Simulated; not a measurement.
# Zr2Sn under changes of volume

One of the cells (22.828 Å³/atom); the others are scaled copies at fixed shape and fractional positions:

```
Sn Zr
1.0
     5.65121    0.00000    0.00000
    -2.82561    4.89409    0.00000
     0.00000    0.00000    4.95237
Sn Zr
2 4
Direct
  0.33333 0.66667 0.00000
  0.66667 0.33333 0.00000
  0.35091 0.00000 0.50000
  0.00000 0.35091 0.50000
  0.00000 0.00000 0.00000
  0.64909 0.64909 0.50000
```

The cell comes from a database or a generator and needn't be the stable form of this composition.

- Program: an electronic-structure code
- Functional: PBE
- Potentials or basis: built-in PAW
- Cutoff: 420 eV (not typed: the program's choice for these potentials)
- k mesh: 6 × 6 × 6
- Occupations: fermi-dirac, width 0.05 eV
- Spin: no spin polarisation

| volume (Å³/atom) | energy over the lowest point (meV/atom) | pressure (GPa) | largest force (eV/Å) |
| --- | --- | --- | --- |
| 21.459 | 26.04 | 6.7 | 0.086 |
| 21.915 | 10.68 | 4.2 | 0.059 |
| 22.372 | ? | ? | ? |
| 22.828 | 0.00 | -0.2 | 0.015 |
| 23.285 | 3.42 | -2.1 | 0.001 |
| 23.742 | 11.92 | -3.8 | 0.015 |
| 24.198 | 25.03 | -5.3 | 0.025 |

Problem. What does the run at 22.372 Å³/atom give?

Solution. Energy over the lowest point 2.22 meV/atom; pressure 1.9 GPa; largest force 0.035 eV/Å.

Worked out: A Birch-Murnaghan fit of order 3 (a polynomial in V^(-2/3)) to the other rows has its minimum at 22.77 Å³/atom with B0 = V·E''(V) = 100 GPa and B' = 4.1 at fixed shape and positions, which overstates the stiffness. It gives 2.22 meV/atom at 22.372 Å³/atom, against the run's 2.22, and -dE/dV = 1.8 GPa, against 1.9.

Energies are extrapolated to zero smearing.

Time and hardware: 7 timed runs behind this (PBE single point; inputs of 6 atoms) took 7.7 to 11 s of wall time each (median 8.1 s), on 2 threads of Arm Neoverse V1. Launch command: `dft run input.yaml --threads 2 --pin off --max-ram 5120MiB --backend cpu --events-out ev --progress --plain --runs-dir out`. The hosts were shared, and the program was a development build.
